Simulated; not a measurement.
## Debugging a calculation of Ni₃Sn

Intended: Ni₃Sn, PBE, plane waves and PAW. The input:

```yaml
crystal:
  lattice:
    - [4.22470335, 0.0, 0.0]
    - [0.0, 5.27822197, 0.0]
    - [0.0, 0.0, 4.4973683]
  atoms:
    - { symbol: Ni, position: [0.5, 0.74814595, 0.83104506] }
    - { symbol: Ni, position: [0.5, 0.25185405, 0.83104506] }
    - { symbol: Ni, position: [0.0, 0.75185405, 0.16895494] }
    - { symbol: Ni, position: [0.0, 0.24814595, 0.16895494] }
    - { symbol: Ni, position: [0.0, 0.5, 0.69570259] }
    - { symbol: Ni, position: [0.5, 0.0, 0.30429741] }
    - { symbol: Sn, position: [0.5, 0.5, 0.32969023] }
    - { symbol: Sn, position: [0.0, 0.0, 0.67030977] }
basis:
  ecutwfc: 420
kpoints:
  mp_grid: { grid: [8, 8, 8] }
hamiltonian:
  xc: pbe
scf:
  occupations: { method: fixed }
output:
  forces: true
  stress: true
  eigenvalues: true
```

Command:

```bash
dft run input.yaml --threads 2 --pin off --max-ram 5120MiB --backend cpu --events-out ev --progress --plain --runs-dir out
```

The program printed (HF is the Harris–Foulkes energy, dr2 the density residual in eV):

```text
Pseudopotential: Ni, paw, valence charge 18, recommended cutoff 420 eV (normal)
Pseudopotential: Sn, paw, valence charge 14, recommended cutoff 420 eV (normal)
Crystal: 8 atoms, lattice volume = 100.286 Å³
Basis set: ecut = 420 eV, 1981 PW (Γ), exchange–correlation on 60×72×64 points (8 copies of the dense FFT grid, shifted against one another)
Bands: 82, of which v1, the nominal top of the filled ones, is band 68 counted from 1 (67 counted from 0)
Symmetry: 8 space group operations
Space group: Pmmn (ITA 59), of the structure as read, at distance tolerance 4.6e-5 Å
k-points: 125 of 512
Initial density: superposition of atomic densities, corrected by the library's trained network
SCF iter   1: HF=-47087.728595 eV  Δρ=1.03e-2  dr2=6.48e-2
SCF iter   2: HF=-47087.750051 eV  Δρ=2.46e-2  dr2=4.65e-1
SCF iter   3: HF=-47087.725575 eV  Δρ=8.77e-3  dr2=5.84e-2
SCF iter   4: HF=-47087.722275 eV  Δρ=2.31e-3  dr2=2.94e-3
   ...
SCF iter   7: HF=-47087.722089 eV  Δρ=5.71e-5  dr2=2.69e-6
SCF iter   8: HF=-47087.722089 eV  Δρ=3.87e-5  dr2=1.13e-6
SCF iter   9: F=-47087.722089 eV  HF=-47087.722089 eV  Δρ=1.02e-5  dr2=8.19e-8
SCF 1 converged in 9 iterations: F = -47087.722089 eV  dr2 = 8.19e-8
SCF converged after 9 iterations
Free energy (F): -47087.722089 eV
E sigma→0 (E₀):  -47087.722089 eV
Fermi energy:    19.247846 eV
--- Forces (eV/Å), atoms counted from 1 ---
  atom   1  Ni     0.00000000    -0.04712871     0.05986316
  atom   2  Ni    -0.00000000     0.04712871     0.05986316
  atom   3  Ni     0.00000000     0.04712871    -0.05986316
  atom   4  Ni     0.00000000    -0.04712871    -0.05986316
  atom   5  Ni     0.00000000     0.00000000    -0.11306273
  atom   6  Ni     0.00000000     0.00000000     0.11306273
  atom   7  Sn     0.00000000     0.00000000     0.02053582
  atom   8  Sn     0.00000000     0.00000000    -0.02053582
--- Stress (GPa, compression-positive) ---
        6.577959       0.000000       0.000000
        0.000000       6.875206       0.000000
        0.000000       0.000000       8.534209
  P = ⅓ Tr σ = 7.3291 GPa (73.291 kbar)
```

Problem. The run converged, but its numbers aren't those of the intended crystal and state. Why?

Solution. The fault is fixed occupations on a metal. Bands cross the Fermi level, so no fixed count of filled bands holds at every k-point. The cure is a smearing.

The change to the input:

```diff
 scf:
-  occupations: { method: fixed }
+  occupations: { method: gaussian, width: 0.1 }
```

The mended run converges, with no gap, a pressure of 6.73 GPa. The faulty run's energy lay 35.2 meV per atom higher. The faulty run also carried warnings: band overlap at count; metallic iterate.

The mended run took 43 s on 2 threads of Intel(R) Xeon(R) Processor @ 2.70GHz, on a shared host, peak memory 0.95 GiB.